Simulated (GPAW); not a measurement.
# Ag (P6_3/mmc) in GPAW: a series of runs, part 2 of 2

GPAW 26.7.0.

### 3 Relaxation of cell and atoms, PBEsol, target pressure 2 GPa, at which the enthalpy is minimised

Input file run.py:

```python
from ase import Atoms
from ase.filters import FrechetCellFilter
from ase.io import write
from ase.optimize import BFGS
from ase.units import GPa
from gpaw import GPAW, PW, setup_paths

setup_paths.insert(0, '.')

atoms = Atoms(['Ag', 'Ag'],
              cell=[[2.93, 0.0, 0.0],
                    [-1.465, 2.5374544331, 0.0],
                    [0.0, 0.0, 4.79]],
              scaled_positions=[[0.6666666667, 0.3333333333, 0.75],
                                [0.3333333333, 0.6666666667, 0.25]],
              pbc=True)

calc = GPAW(mode=PW(600),
            xc='PBEsol',
            kpts={'size': (8, 8, 4), 'gamma': True},
            occupations={'name': 'fermi-dirac', 'width': 0.05},
            nbands=31,
            convergence={'density': 1e-05, 'forces': 0.0001},
            maxiter=150,
            txt='gpaw.txt')
atoms.calc = calc
opt = BFGS(FrechetCellFilter(atoms, scalar_pressure=2 * GPa), trajectory='relax.traj', logfile='-')
done = opt.run(fmax=0.02, steps=60)
calc.write('gs.gpw')
write('result.traj', atoms)
print('Converged:', done)
print('Cell:', atoms.cell.cellpar().round(4))
print('Volume:', round(atoms.get_volume(), 4))
print(atoms.get_scaled_positions().round(5))
```

Potentials or basis: PAW data sets generated in the run's folder for this functional, pw.

Started as:

```bash
gpaw-setup -f PBEsol Ag
OMP_NUM_THREADS=1 python run.py
```

gpaw.txt:

```text
__  _  _
 | _ |_)|_||  |
 |__||  | ||/\| - 26.7.0

Input parameters:
  mode=PW(ecut=600.0),
  convergence={'density': 1e-05, 'forces': 0.0001},
  kpts=MonkhorstPack(size=(8, 8, 4), gamma=True),
  maxiter=150,
  nbands=31,
  occupations=Occupations(name='fermi-dirac', width=0.05),
  xc=XC(name='PBEsol')

Diagonalizing LCAO Hamiltonian
Converting LCAO to pw mode

          Ag

        Ag

Atoms  # Å, Bohr magnetons
|   | symbol |         x |        y |        z |    initial magnetic moments |
|---|--------|-----------|----------|----------|-----------------------------|
| 0 |     Ag |  1.465000 | 0.845818 | 3.592500 | ( 0.0000,  0.0000,  0.0000) |
| 1 |     Ag | -0.000000 | 1.691636 | 1.197500 | ( 0.0000,  0.0000,  0.0000) |

Unit cell  # Å
| periodic |         x |        y |        z |  lengths |     angles |
|----------|-----------|----------|----------|----------|------------|
|      yes |  2.930000 | 0.000000 | 0.000000 | 2.930000 |  90.000000 |
|      yes | -1.465000 | 2.537454 | 0.000000 | 2.930000 |  90.000000 |
|      yes |  0.000000 | 0.000000 | 4.790000 | 4.790000 | 120.000000 |

Number of symmetries: 12
Symmetry operations  # r_c * U_cc + t_c -> r_c
|    | kind |            matrix            |
|----|------|------------------------------|
|  0 |  σ   |  1, 1, 0,  0,-1, 0,  0, 0, 1 |
|  1 |  S6  |  1, 1, 0, -1, 0, 0,  0, 0,-1 |
|  2 |  E   |  1, 0, 0,  0, 1, 0,  0, 0, 1 |
|  3 |  C2  |  1, 0, 0, -1,-1, 0,  0, 0,-1 |
|  4 |  C2  |  0, 1, 0,  1, 0, 0,  0, 0,-1 |
|  5 |  C3  |  0, 1, 0, -1,-1, 0,  0, 0, 1 |
|  6 |  S6  |  0,-1, 0,  1, 1, 0,  0, 0,-1 |
|  7 |  σ   |  0,-1, 0, -1, 0, 0,  0, 0, 1 |
|  8 |  σ   | -1, 0, 0,  1, 1, 0,  0, 0, 1 |
[... 190 lines left out ...]
Atoms  # Å, Bohr magnetons
|   | symbol |         x |        y |        z |    initial magnetic moments |
|---|--------|-----------|----------|----------|-----------------------------|
| 0 |     Ag |  1.456342 | 0.840819 | 3.567362 | ( 0.0000,  0.0000,  0.0000) |
| 1 |     Ag | -0.000000 | 1.681638 | 1.189121 | ( 0.0000,  0.0000,  0.0000) |

Unit cell  # Å
| periodic |         x |        y |        z |  lengths |     angles |
|----------|-----------|----------|----------|----------|------------|
|      yes |  2.912683 | 0.000000 | 0.000000 | 2.912683 |  90.000000 |
|      yes | -1.456342 | 2.522458 | 0.000000 | 2.912683 |  90.000000 |
[... 852 lines left out ...]
Atoms  # Å, Bohr magnetons
|   | symbol |         x |        y |        z |    initial magnetic moments |
|---|--------|-----------|----------|----------|-----------------------------|
| 0 |     Ag |  1.433611 | 0.827696 | 3.468787 | ( 0.0000,  0.0000,  0.0000) |
| 1 |     Ag | -0.000000 | 1.655391 | 1.156262 | ( 0.0000,  0.0000,  0.0000) |

Unit cell  # Å
| periodic |         x |         y |        z |  lengths |     angles |
|----------|-----------|-----------|----------|----------|------------|
|      yes |  2.867222 | -0.000000 | 0.000000 | 2.867222 |  90.000000 |
|      yes | -1.433611 |  2.483087 | 0.000000 | 2.867222 |  90.000000 |
|      yes | -0.000000 |  0.000000 | 4.625049 | 4.625049 | 120.000000 |

Number of symmetries: 12
Symmetry operations  # r_c * U_cc + t_c -> r_c
|    | kind |            matrix            |
|----|------|------------------------------|
|  0 |  σ   |  1, 1, 0,  0,-1, 0,  0, 0, 1 |
|  1 |  S6  |  1, 1, 0, -1, 0, 0,  0, 0,-1 |
|  2 |  E   |  1, 0, 0,  0, 1, 0,  0, 0, 1 |
|  3 |  C2  |  1, 0, 0, -1,-1, 0,  0, 0,-1 |
|  4 |  C2  |  0, 1, 0,  1, 0, 0,  0, 0,-1 |
|  5 |  C3  |  0, 1, 0, -1,-1, 0,  0, 0, 1 |
|  6 |  S6  |  0,-1, 0,  1, 1, 0,  0, 0,-1 |
|  7 |  σ   |  0,-1, 0, -1, 0, 0,  0, 0, 1 |
|  8 |  σ   | -1, 0, 0,  1, 1, 0,  0, 0, 1 |
[... 170 lines left out ...]
Stress tensor  # eV/Ang^3
|         x |         y |         z |
|-----------|-----------|-----------|
| -0.014503 |  0.000000 |  0.000000 |
|  0.000000 | -0.014503 |  0.000000 |
|  0.000000 |  0.000000 | -0.012301 |

Forces  # eV/Ang
|        x |       y |        z |
|----------|---------|----------|
| -0.00000 | 0.00000 |  0.00000 |  # Ag   0
|  0.00000 | 0.00000 | -0.00000 |  # Ag   1

Interpolating wave functions to new cell

          Ag

        Ag

Atoms  # Å, Bohr magnetons
|   | symbol |         x |        y |        z |    initial magnetic moments |
|---|--------|-----------|----------|----------|-----------------------------|
| 0 |     Ag |  1.435865 | 0.828997 | 3.460246 | ( 0.0000,  0.0000,  0.0000) |
| 1 |     Ag | -0.000000 | 1.657995 | 1.153415 | ( 0.0000,  0.0000,  0.0000) |

Unit cell  # Å
| periodic |         x |        y |         z |  lengths |     angles |
|----------|-----------|----------|-----------|----------|------------|
|      yes |  2.871731 | 0.000000 | -0.000000 | 2.871731 |  90.000000 |
|      yes | -1.435865 | 2.486992 |  0.000000 | 2.871731 |  90.000000 |
|      yes |  0.000000 | 0.000000 |  4.613661 | 4.613661 | 120.000000 |

Number of symmetries: 12
Symmetry operations  # r_c * U_cc + t_c -> r_c
|    | kind |            matrix            |
|----|------|------------------------------|
|  0 |  σ   |  1, 1, 0,  0,-1, 0,  0, 0, 1 |
|  1 |  S6  |  1, 1, 0, -1, 0, 0,  0, 0,-1 |
|  2 |  E   |  1, 0, 0,  0, 1, 0,  0, 0, 1 |
|  3 |  C2  |  1, 0, 0, -1,-1, 0,  0, 0,-1 |
|  4 |  C2  |  0, 1, 0,  1, 0, 0,  0, 0,-1 |
|  5 |  C3  |  0, 1, 0, -1,-1, 0,  0, 0, 1 |
|  6 |  S6  |  0,-1, 0,  1, 1, 0,  0, 0,-1 |
|  7 |  σ   |  0,-1, 0, -1, 0, 0,  0, 0, 1 |
|  8 |  σ   | -1, 0, 0,  1, 1, 0,  0, 0, 1 |
[... 177 lines left out ...]
Forces  # eV/Ang
|       x |        y |        z |
|---------|----------|----------|
| 0.00000 | -0.00000 | -0.00001 |  # Ag   0
| 0.00000 |  0.00000 |  0.00001 |  # Ag   1

# Writing to gs.gpw (mode='')
```

Hardware: 1 thread of Arm Neoverse V1, shared host.

Results:

```yaml
Free_energy: -6.8600 eV
Relaxed_volume: 16.48 Å³/atom
Relaxed_cell: a = 2.872 Å, b = 2.872 Å, c = 4.614 Å, α = 90.00°, β = 90.00°, γ = 120.00°
Space_group_after_relaxing_to_0.05_Å: P6_3/mmc (No. 194)
Energy_change_on_relaxing_the_enthalpy_is_what_falls: -19.3 meV/atom
Ionic_steps: 7
Pressure_after_relaxing: 2.1 GPa
Band_gap_on_the_k_mesh: none (metal or under the smearing width)
```

The path:
```
step  energy change (eV)  largest force (eV/Å)  pressure (GPa)  volume (Å³)
   1              0.0000                0.0000           -5.93        35.61
   2             -0.0215                0.0000           -4.30        34.95
   3             -0.0332                0.0001            3.20        32.68
   4             -0.0385                0.0000            1.93        33.00
   5             -0.0383                0.0000            1.99        32.98
   6             -0.0381                0.0000            2.21        32.93
   7             -0.0386                0.0000            2.12        32.95
```

Final structure:
```
CELL_PARAMETERS angstrom
2.87173 0.00000 0.00000
-1.43587 2.48699 0.00000
0.00000 0.00000 4.61366
ATOMIC_POSITIONS crystal
Ag 0.66667 0.33333 0.75000
Ag 0.33333 0.66667 0.25000
```

Levels at points of the mesh, in eV from the Fermi level:
```tsv
k point	band 14	band 15	band 16	band 17	band 18	band 19	band 20	band 21
(0.00, 0.00, 0.00)	-4.04	-4.04	-2.88	-2.88	-0.30	4.19	15.88	18.32
(0.00, 0.00, 0.50)	-4.48	-3.22	-3.22	-3.22	-3.22	11.93	11.93	16.31
(0.50, 0.50, 0.00)	-2.77	-2.64	-2.61	0.19	1.72	7.27	7.51	9.96
(0.50, 0.50, 0.50)	-2.95	-2.67	-2.67	0.79	0.79	4.92	4.92	13.97
```

Caveat: the real-space grid changes only in steps as the cell moves.
